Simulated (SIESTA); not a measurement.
Crystal: Ta2O5.

```
Ta O
1.0
     3.67700    0.00000    0.00000
     0.00000    3.89700    0.00000
     0.00000    0.00000    6.21700
Ta O
2 5
Direct
  0.00000 0.00000 0.00000
  0.50000 0.00000 0.50000
  0.00000 0.50000 0.00000
  0.50000 0.00000 0.00000
  0.50000 0.50000 0.50000
  0.00000 0.00000 0.68100
  0.00000 0.00000 0.31900
```

```yaml
Program: SIESTA 5.4.2
Task: single point
Functional: PBEsol
Potentials_or_basis: PseudoDojo 0.4 standard (PBEsol files)
Basis: DZP (energy shift 0.003 Ry; two zetas on semicore shells)
Grid_cutoff: 800 Ry
Energy_shift: 0.003 Ry
k_mesh: 7 × 7 × 5
Occupations: fermi-dirac, width 0.05 eV
Spin: no spin polarisation
```

On this cell: pressure 6.9 GPa; largest force 0.881 eV/Å; band gap on the k mesh 0.18 eV, indirect (least direct gap 0.34 eV).

The same run follows on a disturbed copy (atoms moved at random, drawn with an rms of 0.05 Å):

```
Ta O
1.0
     3.67700    0.00000    0.00000
     0.00000    3.89700    0.00000
     0.00000    0.00000    6.21700
Ta O
2 5
Direct
  0.99142 0.00716 0.99580
  0.51610 0.01764 0.50350
  0.01781 0.48807 0.98720
  0.50404 0.99307 0.99628
  0.50333 0.49756 0.50449
  0.99244 0.98577 0.69054
  0.99869 0.99862 0.31560
```

Q: What changes?

A: The energy moves by +28.8 meV/atom; pressure 9.4 GPa; largest force 3.671 eV/Å; band gap on the k mesh 0.16 eV, indirect (least direct gap 0.32 eV).

Forces in eV/Å, atoms in the order of the input:
```
Ta   1.283  0.326  1.402
Ta   0.759 -0.217 -0.157
O   -0.027  0.581  0.235
O   -1.521 -0.531  0.163
O   -0.190 -0.124  0.013
O   -0.055  0.032 -3.671
O   -0.249 -0.063  2.020
```

Stress tensor (GPa, compression positive):
```
 8.74  0.32  0.03
 0.32  0.30  0.29
 0.03  0.29 19.08
```

Caveats: short orbitals over semicore shells can move pressures by several GPa; spin-orbit coupling is left out, which moves the levels of the heavy elements; an odd mesh through Γ misses points on the zone boundary, where band edges often lie; the basis of atomic orbitals isn't converged, which shifts pressures, moduli and gaps.

Run times: of two timed runs behind this (PBEsol single point; inputs of 7 atoms), the shorter needed 2.1 min of wall time and the longer 2.3 min, on one thread of AMD EPYC 7R43 (Zen 3). Launch command: `siesta < Ta2O5.fdf > Ta2O5.out 2>&1`. The hosts were shared with other jobs.
